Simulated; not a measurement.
**EuSbAu: levels along high-symmetry lines**

```
Eu Sb Au
1.0
     4.66900    0.00000    0.00000
    -2.33450    4.04347    0.00000
     0.00000    0.00000    8.48600
Eu Sb Au
2 2 2
Cartesian
  0.0000 0.0000 0.0000
  0.0000 0.0000 4.2430
  0.0000 2.6956 2.1215
  2.3345 1.3478 6.3645
  0.0000 2.6956 6.3645
  2.3345 1.3478 2.1215
```

Atom numbers follow the list: Eu1, Eu2, Sb3, Sb4, Au5, Au6.

The cell is COD entry 7209387, as deposited and not checked against the literature; nothing was relaxed.

Where the f shell is localised, expect the real compound to differ from this run without U.

The magnetic state is the one reached from the start moments; no search over orders was made, so it needn't be the ground state.

Spin–orbit coupling is left out, though it moves levels of the heavy atoms by tenths of an eV or more.

Method: DFT, PBE, all-electron LAPW, scalar-relativistic.

Settings: a Γ-centred 8×8×4 k mesh, Fermi–Dirac smearing of 0.03 eV, basis error target 1 meV/atom, spin-polarised from start moments Eu1 7, Eu2 7 μB, ending with a cell moment of 13.99 μB.

Points in fractions of the reciprocal vectors of this cell: Γ (0, 0, 0), M (0.5, 0, 0), K (0.333, 0.333, 0), A (0, 0, 0.5), L (0.5, 0, 0.5), H (0.333, 0.333, 0.5). The path joins them by straight lines in the order Γ–M–K–Γ–A–L–H–A–L; legs that retrace an earlier one aren't tabulated. Energies are in eV from the Fermi level.

(1) List the spin-up levels at H between -14 and 8 eV.

(2) List the spin-down levels at M between -14 and 8 eV.

(3) List the spin-up levels at A between -14 and 8 eV.

(4) What is the band gap?

## Answers

(1) -9.80 (×2), -6.09 (×2), -5.22 (×2), -5.19 (×2), -4.92 (×2), -4.50 (×2), -4.43 (×2), -3.72 (×2), -1.28 (×2), -0.36 (×2), -0.32 (×4), -0.30 (×2), -0.29 (×2), -0.25 (×2), -0.22 (×2), 0.27 (×2), 2.70 (×2), 2.96 (×2), 3.34 (×2), 4.34 (×2), 4.59 (×2), 4.81 (×2), 6.70 (×2).

(2) -10.00, -9.81, -6.27, -5.67, -5.33, -5.31 (×2), -5.03, -4.90, -4.83, -4.79, -4.64, -4.44, -4.29, -2.51, -1.87, -1.64, -1.53, 0.18, 0.43, 2.13, 3.17, 3.39, 3.77, 3.97, 3.98, 4.19, 4.22, 4.26, 4.31, 4.32, 4.39, 4.39 (×2), 4.41, 4.47, 4.47 (×2), 4.54, 4.59, 4.91, 5.05, 5.56, 5.89, 6.02, 6.48, 6.65, 7.23.

(3) -10.70 (×2), -6.00 (×4), -4.92 (×2), -4.84 (×4), -2.78 (×2), -0.67 (×4), -0.66 (×2), -0.30 (×4), -0.28 (×2), -0.27 (×2), 0.05 (×4), 0.11 (×2), 1.86 (×4), 2.23 (×2), 3.45 (×4), 4.06 (×2), 6.37 (×4), 7.64 (×2).

(4) None at this level of theory (metallic, semimetallic, or a small gap that the functional closes).

The run behind this (6 atoms in its input) needed 3.2 min on 2 threads (processor not recorded). The program was a development build.
